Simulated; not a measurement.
# Ta2C: substituted relatives

One table from this session's results is given with a row withheld; the runs are named, their logs left out.

Program: an electronic-structure code. Level of theory: DFT PBEsol, scalar-relativistic, plane waves, PAW. These are calculated values, not measurements.

2 further runs of the same task are left out: 2 set aside as unsound or not needed.

## The starting structure

The structure is trigonal, space group P-3m1 (No. 164). The conventional cell has a = 3.095 Å, b = 3.095 Å, c = 4.921 Å, α = 90.00°, β = 90.00°, γ = 120.00°. Around Ta (site symmetry 3m) lie 3 C at 2.18 Å. C (site symmetry -3m) is surrounded by 6 Ta at 2.18 Å.

Coordinates:

```
Ta C
1.0
     3.09530    0.00000    0.00000
    -1.54765    2.68061    0.00000
     0.00000    0.00000    4.92108
Ta C
2 1
Direct
  0.33333 0.66667 0.25288
  0.66667 0.33333 0.74712
  0.00000 0.00000 0.00000
```

It is the result of an earlier relaxation at this level (volume 13.61 Å³/atom; gap on the mesh: none (metal)).

The first run:

input.yaml

```yaml
crystal:
  lattice:
    - [3.0700586146, 0.0, 0.0]
    - [-1.5350293073, 2.6587487513, 0.0]
    - [0.0, 0.0, 4.8809490364]
  atoms:
    - { symbol: Ta, position: [0.3333333333, 0.6666666667, 0.2528761941] }
    - { symbol: Ta, position: [0.6666666667, 0.3333333333, 0.7471238059] }
    - { symbol: "N", position: [0.0, 0.0, 0.0] }
basis:
  ecutwfc: 420
kpoints:
  mp_grid: { grid: [6, 6, 4] }
hamiltonian:
  xc: pbesol
scf:
  occupations: { method: gaussian, width: 0.1 }
output:
  forces: true
  stress: true
  eigenvalues: true
```

Run with:

```bash
dft run input.yaml --threads 1 --pin off --max-ram 2560MiB --backend cpu --events-out ev --progress --plain --runs-dir out
```

Steps of the session up to this table: Quick check of gap, pressure and forces (Ta2N); Relaxing cell and atoms (Ta2N); A first look at the start (Ta2Si); Rough relaxation on the coarse mesh (Ta2Si); Full relaxation (Ta2Si).

One of the session's tables, all rows but one given; the rest of the session is left out.

Lengths are those of the vectors of the cell that was run:

| swap | volume (Å³/atom) | a (Å) | b (Å) | c (Å) | ΔH_f (eV/atom) |
| --- | --- | --- | --- | --- | --- |
| none | 13.61 | 3.095 | 3.095 | 4.921 | -0.662 |
| Ta → Nb | 13.82 | 3.111 | 3.111 | 4.947 | -0.540 |
| Ta → Mo | 12.26 | 3.031 | 3.031 | 4.622 | -0.125 |
| C → N | ? | ? | ? | ? | ? |
| C → Si | 17.16 | 3.290 | 3.290 | 5.492 | -0.021 |

Estimate the missing values for C → N.

As computed: volume (Å³/atom): 13.20; a (Å): 3.078; b (Å): 3.078; c (Å): 4.825; ΔH_f (eV/atom): -0.940. In the column «volume (Å³/atom)» it lies between Ta → Mo (12.26) and none (13.61).

Lengths are those of the computed cell. Formation energies count from the elements' standard states in the same functional (gases as molecules), at zero temperature and without zero-point motion. Rows of earlier swaps come from the sessions before.

Limits of these values: Spin polarisation is off in the runs that give these values; a magnetic solution could lie lower.

Wall times with 3 atoms in the input, where recorded: PBEsol single point, 1.1 s; PBEsol cell relaxation (4 runs), 45 to 88 s each. They ran on one thread of Arm Neoverse V2 or Intel Xeon Platinum 8488C (Sapphire Rapids). Each time covers all that its run computed. The hosts were shared, so the times are rough. The program was a development build.
